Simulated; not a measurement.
Debugging a conversion between chain and input file of CoO, space group Fm-3m (the Python package of the program (0.2.0)).

The script reads `coo.cif`:
```cif
data_CoO
_cell_length_a 3.014396
_cell_length_b 3.014396
_cell_length_c 3.014396
_cell_angle_alpha 60.00000
_cell_angle_beta 60.00000
_cell_angle_gamma 60.00000
_symmetry_space_group_name_H-M 'P 1'
_symmetry_Int_Tables_number 1
loop_
_symmetry_equiv_pos_as_xyz
'x, y, z'
loop_
_atom_site_label
_atom_site_type_symbol
_atom_site_fract_x
_atom_site_fract_y
_atom_site_fract_z
Co1 Co    0.000000    0.000000    0.000000
O2 O    0.500000    0.500000    0.500000
```

Script `run_convert.py`:
```python
# -*- coding: utf-8 -*-
'''Write the input file for CoO without running it.'''

import dft
from ase.io import read

FUNCTIONAL = 'PBEsol'
VDW = 'd3bjatm'
CUTOFF = 470
SMEARING = 'cold'
WIDTH_EV = 0.15
FMAX = 0.01

atoms = read('coo.cif')
xtal = dft.Crystal.from_ase(atoms).moments(Co=2.5)

calculation = (
    xtal.calculation()
    .functional(FUNCTIONAL, dispersion=VDW)
    .basis(CUTOFF)
    .kpoints(4, 4)
    .occupations(SMEARING, width=WIDTH_EV)
    .spin('collinear')
    .hubbard('Co', 'd', u_eff=3.0)
    .relax(force_tolerance=FMAX)
)
print(calculation.to_yaml())
```

```console
$ python run_convert.py
Traceback (most recent call last):
  File "run_convert.py", line 21, in <module>
    .kpoints(4, 4)
     ~~~~~~~^^^^^^
  ...
dft.errors.InputError: .kpoints: what is read by position is the divisions, one whole number for all three axes or three, or the one word "gamma", got (4, 4). The rest is named: spacing=, density=, length=, shift= (mesh steps: half a step is 0.5), center=, and points= for k-points listed one by one  [kpoints.mp_grid.grid]
```
(Library frames cut from the traceback.)

What is wrong, and how is it mended?

The fault: the mesh has two divisions, not one or three. The change:

```diff
--- before
+++ after
@@ -20,3 +20,3 @@
     .basis(CUTOFF)
-    .kpoints(4, 4)
+    .kpoints(9)
     .occupations(SMEARING, width=WIDTH_EV)
```

After the fix:

```console
$ python run_convert.py
crystal:
  lattice:
    - [3.014396, 0.0, 0.0]
    - [1.5071980000000005, 2.6105435130661965, 0.0]
    - [1.5071980000000005, 0.8701811710220657, 2.461244027562213]
  atoms:
    - { symbol: Co, position: [0.0, 0.0, 0.0] }
    - { symbol: O, position: [0.5, 0.49999999999999994, 0.5] }
basis:
  ecutwfc: 470.0
kpoints:
  mp_grid:
    grid: [9, 9, 9]
hamiltonian:
  xc: pbesol
  dispersion: d3bjatm
  hubbard:
    - { species: Co, l: d, u_eff: 3.0 }
magnetization:
  spin_polarized: true
  per_species:
    Co: 2.5
scf:
  occupations:
    method: cold
    width: 0.15
relax:
  f_tol: 0.01
```

The input is only written out: it wasn't run, and its settings aren't tested.

(A comment or docstring line of the script was reworded after the run, the code is as it ran.)
